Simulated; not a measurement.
**GaP with In: from mixing energies to a miscibility estimate**

Theory: DFT PBEsol, scalar-relativistic, plane waves, PAW. Settings: 420 eV cutoff, 8×4×4 k-mesh, Gaussian smearing of 0.02 eV, no spin polarisation.

The relaxed crystal:

```xyz
8
Lattice="1.9164 3.3193 0.0000 0.0000 0.0000 6.3183 5.7492 -3.3193 0.0000" Properties=species:S:1:pos:R:3 pbc="T T T"
Ga    1.9164    1.1064    3.1595
Ga    5.7492    1.1064    3.1595
Ga    5.7492   -1.1064    0.0004
Ga    3.8328    2.2129    0.0004
P     1.9164    1.1064    5.5218
P     5.7492    1.1064    5.5218
P     5.7492   -1.1064    2.3627
P     3.8328    2.2129    2.3627
```

In takes some of the 4 Ga sites (atoms counted from 1 above); cell and atoms relax within the symmetry of each ordered start. Mixing energies are taken at zero smearing, per mixed site, over the two end members in this structure (P6_3mc (186); 20.10 and 25.39 Å³/atom), which needn't be the usual structure of either.

The lowest cell of each fraction:

| x(In) | sites with In | ΔH (meV/site) |
| --- | --- | --- |
| 0.250 | 4 | 40.8 |
| 0.500 | 1 3 | 31.9 |
| 0.750 | 2 3 4 | 36.2 |

Task: Read these as a regular solution, ΔH = Ω x(1 − x). What Ω does each fraction give, and does one Ω describe them?

Result:
| x(In) | x(1 − x) | Ω (meV) | ideal entropy (k_B/site) |
| --- | --- | --- | --- |
| 0.250 | 0.1875 | 218 | 0.562 |
| 0.500 | 0.2500 | 128 | 0.693 |
| 0.750 | 0.1875 | 193 | 0.562 |

A least-squares fit gives Ω = 169 meV. The values spread by 90 meV, so the parabola is a rough summary: ordered cells differ in their arrangement as well as their fraction, and the curve can be lopsided.

Task: What does that say about mixing at finite temperature?

Result: Ω > 0 means a miscibility gap at low temperature. With ideal entropy the free energy Ωx(1 − x) + k_BT[x ln x + (1 − x) ln(1 − x)] loses its double well at T_c = Ω/2k_B = 980 K. At 1000 K the spinodal, x(1 − x) = k_BT/2Ω, has no solution, so the solution is stable at all fractions. The end members differ by 8.1 % in mean lattice spacing, so strain energy is a likely large part of Ω. The estimate takes small ordered cells for a random alloy and leaves out vibrations, short-range order, melting and other structures, so it gives a scale, not a phase diagram.

2 further runs of this set didn't finish or converge.

Cost: 6 runs of about 16 core-minutes in all, on Intel Xeon Platinum 8259CL (Skylake/Cascade Lake) (shared hosts).